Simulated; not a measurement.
CaCl2:

```
Ca Cl
1.0
     6.40524    0.00000    0.00000
     0.00000    6.40524    0.00000
     0.00000    0.00000    4.18433
Ca Cl
2 4
Direct
  0.00000 0.00000 0.00000
  0.50000 0.50000 0.50000
  0.19680 0.80320 0.50000
  0.30320 0.30320 0.00000
  0.80320 0.19680 0.50000
  0.69680 0.69680 0.00000
```

The cell comes from a database or a generator and needn't be the stable form of this composition.

Program: an electronic-structure code. Alike in all runs: task band structure; potentials or basis built-in PAW; no spin polarisation; cell as given; k mesh 4 × 4 × 7; cutoff (eV) 420; smearing fermi-dirac 0.05 eV.

Q: Order these runs on this cell by their pressure, lowest first.
A. level LDA
B. level PBEsol
C. level PBE

A: A (-2.9 GPa), B (-1.1 GPa), C (0.6 GPa).

Caveats: the PAW data sets come from PBE, with cores solved anew for the run's functional, which leaves a small shift of forces and pressure (some runs).

Timing: 3 timed runs behind this (inputs of 6 atoms) took 45 to 56 s of wall time each, on 2 threads of Intel Xeon at 2.5 GHz (Skylake/Cascade Lake). The hosts were shared, and the program was a development build.
